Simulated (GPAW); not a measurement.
# GaAs (Pmm2) in GPAW: convergence with convergence criteria

Aim: find how far convergence criteria must go before the results for GaAs settle, at LDA. This setting moves, with any that are tied to it; all else stays.

Program: GPAW 26.7.0. These are calculated values, not measurements. Logs are shortened: lines on timing, memory, paths and dates and some standing lists are left out, and cuts for length are marked. The log counts tension as positive stress, the text compression.

### 1 Starting point

Symmetry: Pmm2, No. 25, orthorhombic system. The conventional cell has a = 2.675 Å, b = 5.269 Å, c = 2.822 Å, α = 90.00°, β = 90.00°, γ = 90.00°. As (site symmetry mm2) is surrounded by 4 As at 2.68 to 2.82 Å and 2 Ga at 2.82 Å. Around Ga (site symmetry mm2) lie 4 Ga at 2.68 to 2.82 Å and 2 As at 2.82 Å.

Measurements of this composition are mostly on another form, of space group No. 216.

### 2 With convergence criteria density=0.001 energy=0.01 eigenstates=0.0001

File run.py:

```python
from ase.dft.bandgap import bandgap
from ase.io import read, write
from ase.units import GPa
from gpaw import GPAW, PW

atoms = read('GaAs.xyz')

calc = GPAW(mode=PW(600),
            xc='LDA',
            kpts={'size': (8, 4, 7), 'gamma': True},
            occupations={'name': 'fermi-dirac', 'width': 0.05},
            nbands=11,
            convergence={'density': 0.001, 'energy': 0.01, 'eigenstates': 0.0001},
            maxiter=100,
            txt='gpaw.txt')
atoms.calc = calc
energy = atoms.get_potential_energy()
forces = atoms.get_forces()
stress = atoms.get_stress()
calc.write('gs.gpw')
write('result.traj', atoms)
print(f'Energy: {energy:.6f} eV')
print('Forces (eV/A):')
print(forces.round(4))
print('Stress (GPa):', (stress / GPa).round(3))
print('Fermi level:', round(calc.get_fermi_level(), 4), 'eV')
print(f'Gap: {bandgap(calc)[0]:.4f} eV, direct: {bandgap(calc, direct=True)[0]:.4f} eV')
```

File GaAs.xyz:

```xyz
2
Lattice="2.6750630000 0.0000000000 0.0000000000 0.0000000000 5.2694780000 0.0000000000 0.0000000000 0.0000000000 2.8221000000" Properties=species:S:1:pos:R:3 pbc="T T T"
As     0.0000000000      0.0000000000      0.0017299473
Ga     0.0000000000      2.6347390000      1.8326350527
```

Potentials or basis: the program's PAW data sets (release 1.2.1) made for this functional, pw.

On the command line:

```sh
$ OMP_NUM_THREADS=1 python run.py
```

gpaw.txt:

```text
__  _  _
 | _ |_)|_||  |
 |__||  | ||/\| - 26.7.0

Input parameters:
  mode=PW(ecut=600.0),
  convergence={'density': 0.001, 'energy': 0.01, 'eigenstates': 0.0001},
  kpts=MonkhorstPack(size=(8, 4, 7), gamma=True),
  maxiter=100,
  nbands=11,
  occupations=Occupations(name='fermi-dirac', width=0.05),
  xc=XC(name='LDA')

Diagonalizing LCAO Hamiltonian
Converting LCAO to pw mode
    .------.
   /|      |
  / |      |
 *Ga.------.
 | /      /
 |/      /
 As-----*

Atoms  # Å, Bohr magnetons
|   | symbol |        x |        y |        z |    initial magnetic moments |
|---|--------|----------|----------|----------|-----------------------------|
| 0 |     As | 0.000000 | 0.000000 | 0.001730 | ( 0.0000,  0.0000,  0.0000) |
| 1 |     Ga | 0.000000 | 2.634739 | 1.832635 | ( 0.0000,  0.0000,  0.0000) |

Unit cell  # Å
| periodic |        x |        y |        z |  lengths |    angles |
|----------|----------|----------|----------|----------|-----------|
|      yes | 2.675063 | 0.000000 | 0.000000 | 2.675063 | 90.000000 |
|      yes | 0.000000 | 5.269478 | 0.000000 | 5.269478 | 90.000000 |
|      yes | 0.000000 | 0.000000 | 2.822100 | 2.822100 | 90.000000 |

Number of symmetries: 4
Symmetry operations  # r_c * U_cc + t_c -> r_c
|   | kind |            matrix            |
|---|------|------------------------------|
| 0 |  E   |  1, 0, 0,  0, 1, 0,  0, 0, 1 |
| 1 |  σ   |  1, 0, 0,  0,-1, 0,  0, 0, 1 |
| 2 |  σ   | -1, 0, 0,  0, 1, 0,  0, 0, 1 |
| 3 |  C2  | -1, 0, 0,  0,-1, 0,  0, 0, 1 |

BZ-sampling:
  Number of BZ points: 224
  Number of IBZ points: 60

  Monkhorst-Pack size: [8, 4, 7]
  Monkhorst-Pack shift: [0.0625, 0.125, 0.0]

K-points  # in reciprocal-cell coordinates
|     |                                coordinates |     weight |
|-----|--------------------------------------------|------------|
|   0 | (  0.00000000,   0.00000000,   0.00000000) | 0.00446429 |
|   1 | (  0.00000000,   0.00000000,   0.14285714) | 0.00892857 |
|   2 | (  0.00000000,   0.00000000,   0.28571429) | 0.00892857 |
|   3 | (  0.00000000,   0.00000000,   0.42857143) | 0.00892857 |
|   4 | (  0.00000000,   0.25000000,   0.00000000) | 0.00892857 |
|   5 | (  0.00000000,   0.25000000,   0.14285714) | 0.01785714 |
|   6 | (  0.00000000,   0.25000000,   0.28571429) | 0.01785714 |
|   7 | (  0.00000000,   0.25000000,   0.42857143) | 0.01785714 |
|   8 | (  0.00000000,   0.50000000,   0.00000000) | 0.00446429 |
|   9 | (  0.00000000,   0.50000000,   0.14285714) | 0.00892857 |
| ... |                                            |            |
|  59 | (  0.50000000,   0.50000000,   0.42857143) | 0.00892857 |

Plane wave coefficients: 1346
Cutoff: 600.0 eV

Spin-components: 1 (collinear spins)
Bands:           11
Projectors:      10
Spin-degeneracy: 2
Datatype:        complex128

Parallelization:
  kpt:    1
  domain: 1
  band:   1

Density:
  Valence electrons: 8.0
  Components: 1
  Grid points: [16 30 16]
  Charge: 0.0  # |e|

Potential:
  Grid points: [16 30 16]

species:
  As:
    name:    Arsenic
    Z:       33.0
    valence: 5
    core:    28
    charge:  0.0  # [|e|]
    compensation charges:
      type: gauss
      rc: 0.33  # [Å]
      lmax: 2
    cutoffs:
      filter: 1.87  # [Å]
      core: 2.96  # [Å]
    projectors
    | kind |    occ | energy [eV] | rcut [Å] |
    |------|--------|-------------|----------|
    |   4s |  2.000 |     -14.691 |    1.058 |
    |   4p |  3.000 |      -5.342 |    1.058 |
    |    s |        |      12.520 |    1.058 |
    |    p |        |      21.869 |    1.058 |
    |    d |        |       0.000 |    1.058 |

    Using partial waves for As as LCAO basis

  Ga:
    name:    Gallium
    Z:       31.0
    valence: 3
    core:    28
    charge:  0.0  # [|e|]
    compensation charges:
      type: gauss
      rc: 0.37  # [Å]
      lmax: 2
    cutoffs:
      filter: 2.06  # [Å]
      core: 4.17  # [Å]
    projectors
    | kind |    occ | energy [eV] | rcut [Å] |
    |------|--------|-------------|----------|
    |   4s |  2.000 |      -9.167 |    1.164 |
    |   4p |  1.000 |      -2.734 |    1.164 |
    |    s |        |      18.045 |    1.164 |
    |    p |        |      24.478 |    1.164 |
    |    d |        |       0.000 |    1.164 |

    Using partial waves for Ga as LCAO basis

Reference energy: -114227.963927  # eV

eigensolver:
  PPCG
  Converge bands: occupied
  niter=2

density mixing:
  MSR1-Mixer
  Pratt-step length: 0.05
  Maximum mixing coefficient: 0.75
  Old densities: 10
  SVD Regularization: 0.005
  Good broyden scale: 1.0
  Trust region scale: 1.0
  Backstep threshold: 4.0
  History deletion threshold: 6.0
  Fourier metric: weight=20.0, sigma=0.015

occupation numbers:
  Fermi-Dirac:
    width: 0.0500  # eV

poisson solver:
  ecut: 4800.0  # eV

xc functional:
  name: None

convergence criteria:
- Maximum integral of absolute [dens]ity change: 0.001 electrons / valence electron
- Maximum [total energy] change in last 3 cyles: 0.01 eV / valence electron
- Maximum integral of absolute [eigenst]ate change: 0.0001 eV^2 / valence electron
maximum number of iterations: 100

SCF iterations
|iter     | |      energy | eigst |  dens |
|---------|-|-------------|-------|-------|
|iter:   1| |   -8.778064 | -0.90 |       |
|iter:   2| |   -8.776064 | -3.14 | -1.21 |
|iter:   3| |   -8.770314c| -3.50 | -1.24 |
|iter:   4| |   -8.765637c| -3.35 | -1.66 |
|iter:   5| |   -8.759583c| -4.12c| -1.75 |
|iter:   6| |   -8.759476c| -4.65c| -2.59 |
|iter:   7| |   -8.759483c| -5.35c| -3.12c|

Converged in 7 steps
Energy contributions relative to reference atoms: (reference = -114227.963927)

Energy contributions:
  Kinetic:          13.575144
  Coulomb:         -12.045888
  Zero:              0.001537
  External:          0.000000
  Xc:              -10.285013
  Entropy:          -0.010527
  Spinorbit:         0.000000
  ----------------------------
  Free energy:      -8.764747
  Extrapolated:     -8.759483

dipole moment: (-15.865278, -17.605343, -8.440668)  # |e|*Ang

Fermi level: 6.238
Eigenvalues  # (at kpt = [0.000, 0.000, 0.000])
| band index |      eig [eV] | occ [0-2] |
|------------|---------------|-----------|
|          0 |        -7.580 |     2.000 |
|          1 |        -1.576 |     2.000 |
|          2 |         0.748 |     2.000 |
|          3 |         9.973 |     0.000 |
|          4 |        11.720 |     0.000 |
|          5 |        13.121 |     0.000 |
|          6 |        14.003 |     0.000 |
|          7 |        16.247 |     0.000 |
|          8 |        17.277 |     0.000 |
|          9 |        17.826 |     0.000 |
|         10 |        18.321 |     0.000 |

No gap
No difference between direct/indirect transitions

Forces  # eV/Ang
|       x |       y |        z |
|---------|---------|----------|
| 0.00000 | 0.00000 | -0.03963 |  # As   0
| 0.00000 | 0.00000 |  0.03902 |  # Ga   1

Stress tensor  # eV/Ang^3
|        x |        y |        z |
|----------|----------|----------|
| 0.019917 | 0.000000 | 0.000000 |
| 0.000000 | 0.036256 | 0.000000 |
| 0.000000 | 0.000000 | 0.039913 |

# Writing to gs.gpw (mode='')
```

Wall time 9.2 s (1 thread of Arm Neoverse V1, shared host); peak memory 0.16 GiB.

What came out:

```
Free energy            : -8.7647 eV
Pressure               : -5.1 GPa
Largest force          : 0.040 eV/Å
Band gap on the k mesh : none (metal or under the smearing width)
```

### 3 With convergence criteria default

run.py: that of step 2 with these lines changed.

```diff
@@ -12,3 +12,2 @@
             nbands=11,
-            convergence={'density': 0.001, 'energy': 0.01, 'eigenstates': 0.0001},
             maxiter=100,
```

GaAs.xyz is that of step 2.

Potentials or basis: the program's PAW data sets (release 1.2.1) made for this functional, pw.

On the command line:

```sh
$ OMP_NUM_THREADS=1 python run.py
```

Wall time 12 s (1 thread of Arm Neoverse V1, shared host); peak memory 0.16 GiB.

It converged, with:

```
Free energy            : -8.7647 eV
Pressure               : -5.1 GPa
Largest force          : 0.040 eV/Å
Band gap on the k mesh : none (metal or under the smearing width)
```

### 4 With convergence criteria density=1e-05 energy=1e-05

run.py: that of step 3 with these lines changed.

```diff
@@ -12,2 +12,3 @@
             nbands=11,
+            convergence={'density': 1e-05, 'energy': 1e-05},
             maxiter=100,
```

GaAs.xyz is that of step 3.

On the command line:

```sh
$ OMP_NUM_THREADS=1 python run.py
```

Run time: 13 s. Hardware: 1 thread of Arm Neoverse V1, shared host; peak memory 0.16 GiB.

It converged, with:

```yaml
Free_energy: -8.7647 eV
Pressure: -5.1 GPa
Largest_force: 0.040 eV/Å
Band_gap_on_the_k_mesh: none (metal or under the smearing width)
```

### 5 With convergence criteria density=1e-05 forces=0.0001

run.py: that of step 4 with these lines changed.

```diff
@@ -12,3 +12,3 @@
             nbands=11,
-            convergence={'density': 1e-05, 'energy': 1e-05},
+            convergence={'density': 1e-05, 'forces': 0.0001},
             maxiter=100,
```

GaAs.xyz is that of step 4.

On the command line:

```sh
$ OMP_NUM_THREADS=1 python run.py
```

Wall time 13 s (1 thread of Arm Neoverse V1, shared host); peak memory 0.15 GiB.

It converged, with:

```yaml
Free_energy: -8.7647 eV
Pressure: -5.1 GPa
Largest_force: 0.040 eV/Å
Band_gap_on_the_k_mesh: none (metal or under the smearing width)
```

### 6 With convergence criteria density=1e-06 energy=1e-06 eigenstates=1e-10

run.py: that of step 5 with these lines changed.

```diff
@@ -12,3 +12,3 @@
             nbands=11,
-            convergence={'density': 1e-05, 'forces': 0.0001},
+            convergence={'density': 1e-06, 'energy': 1e-06, 'eigenstates': 1e-10},
             maxiter=100,
```

GaAs.xyz is that of step 5.

Potentials or basis: the program's PAW data sets (release 1.2.1) made for this functional, pw.

On the command line:

```sh
$ OMP_NUM_THREADS=1 python run.py
```

Wall time 14 s (1 thread of Arm Neoverse V1, shared host); peak memory 0.16 GiB.

The run converged. Its results:

```yaml
Free_energy: -8.7647 eV
Pressure: -5.1 GPa
Largest_force: 0.040 eV/Å
Band_gap_on_the_k_mesh: none (metal or under the smearing width)
```

### 7 Result

| convergence criteria | energy less the tightest run, at zero smearing (meV/atom) | SCF cycles | CPU time (s) | peak memory (GiB) |
| --- | --- | --- | --- | --- |
| density=0.001 energy=0.01 eigenstates=0.0001 | 0.00 | 7 | 9.2 | 0.16 |
| default | 0.00 | 9 | 12 | 0.16 |
| density=1e-05 energy=1e-05 | 0.00 | 10 | 13 | 0.16 |
| density=1e-05 forces=0.0001 | 0.00 | 11 | 13 | 0.15 |
| density=1e-06 energy=1e-06 eigenstates=1e-10 | 0.00 | 11 | 14 | 0.16 |

Against the tightest run, the energy stays within 1 meV/atom from density=0.001 energy=0.01 eigenstates=0.0001 on. The tightest run that finished is the yardstick and may itself not be fully converged.
